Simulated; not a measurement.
# ZrRu: compression at zero temperature

An exercise on one series of results from a longer session: the logs are not shown, and one member is left open.

Program: an electronic-structure code. Level of theory: DFT PBE, scalar-relativistic, plane waves, PAW. These are calculated values, not measurements.

1 further run of the same task is left out (set aside as unsound or not needed).

## The starting structure

Symmetry: Pm-3m, No. 221, cubic system. Conventional cell: a = 3.270 Å, b = 3.270 Å, c = 3.270 Å, α = 90.00°, β = 90.00°, γ = 90.00°. Around Zr (site symmetry m-3m) lie 8 Ru at 2.83 Å. Around Ru (site symmetry m-3m) lie 8 Zr at 2.83 Å.

As a file:

```cif
data_structure
_symmetry_space_group_name_H-M 'P 1'
_symmetry_Int_Tables_number 1
_cell_length_a 3.2701
_cell_length_b 3.2701
_cell_length_c 3.2701
_cell_angle_alpha 90.000
_cell_angle_beta 90.000
_cell_angle_gamma 90.000
_cell_volume 34.97
loop_
_atom_site_label
_atom_site_type_symbol
_atom_site_fract_x
_atom_site_fract_y
_atom_site_fract_z
_atom_site_occupancy
Zr1 Zr 0.50000 0.50000 0.50000 1
Ru1 Ru 0.00000 0.00000 0.00000 1
```

This cell was relaxed beforehand with the same method: volume 17.49 Å³/atom, gap on the mesh none (metal).

Set-up of the first run:

input.yaml

```yaml
crystal:
  lattice:
    - [3.2807495612, 0.0, 0.0]
    - [0.0, 3.2807495612, 0.0]
    - [0.0, 0.0, 3.2807495612]
  atoms:
    - { symbol: Zr, position: [0.5, 0.5, 0.5] }
    - { symbol: Ru, position: [0.0, 0.0, 0.0] }
basis:
  ecutwfc: 420
kpoints:
  mp_grid: { grid: [14, 14, 14] }
hamiltonian:
  xc: pbe
scf:
  occupations: { method: gaussian, width: 0.1 }
output:
  forces: true
  stress: true
  eigenvalues: true
relax:
  adjacent_minimum: "off"
  f_tol: 0.008
  max_steps: 50
  cell: { stress_tol: 0.08, p_target: -1.0 }
```

Command:

```bash
> dft run input.yaml --threads 1 --pin off --max-ram 1331MiB --backend cpu --events-out ev --progress --plain --runs-dir out
```

Steps of the session up to this table: Relaxing at -1 GPa; Relaxing at 1 GPa; Target pressure 4 GPa; 12 GPa; Relaxing at 25 GPa; 50 GPa; Target pressure 90 GPa.

One of the session's tables, all rows but one given; the rest of the session is left out.

It belongs to the step «Volume, cell and gap against pressure». Lengths are those of the vectors of the cell that was run:

```
P (GPa)  V (Å³/atom)  a (Å)  b (Å)  c (Å)  ΔH (eV/atom)
     -1        17.58  3.276  3.276  3.276        -0.109
      0        17.49  3.270  3.270  3.270         0.000
      1        17.39  3.264  3.264  3.264         0.109
      4            ?      ?      ?      ?             ?
     12        16.49  3.207  3.207  3.207         1.271
     25        15.67  3.153  3.153  3.153         2.574
     50        14.51  3.073  3.073  3.073         4.923
     90        13.23  2.980  2.980  2.980         8.375
```

**Question.** Estimate the row for P (GPa) = 4.

Worked estimate for «V (Å³/atom)». A straight line through the neighbours (1, 17.39) and (12, 16.49) gives 17.39 + (16.49 − 17.39) × (4 − 1) / (12 − 1) = 17.14; a parabola fitted to 4 rows on both sides gives 17.13.

The run gave: V (Å³/atom): 17.12; a (Å): 3.247; b (Å): 3.247; c (Å): 3.247; ΔH (eV/atom): 0.432. In «V (Å³/atom)» the line misses by +0.02 and the parabola by +0.01.

ΔH is E + PV over the energy at zero pressure; a, b and c are the vectors of the computed cell. 

Caveats from the session: Other structures may take over in this range; these runs cannot find them.

Timing: 8 timed runs behind this (inputs of 2 atoms) took 10 to 20 s of wall time each (median 19 s), on one thread of Intel Xeon 6975P-C (Granite Rapids), where recorded. Of these: PBE cell relaxation, 13 s. Some hosts were shared, and the program was a development build.
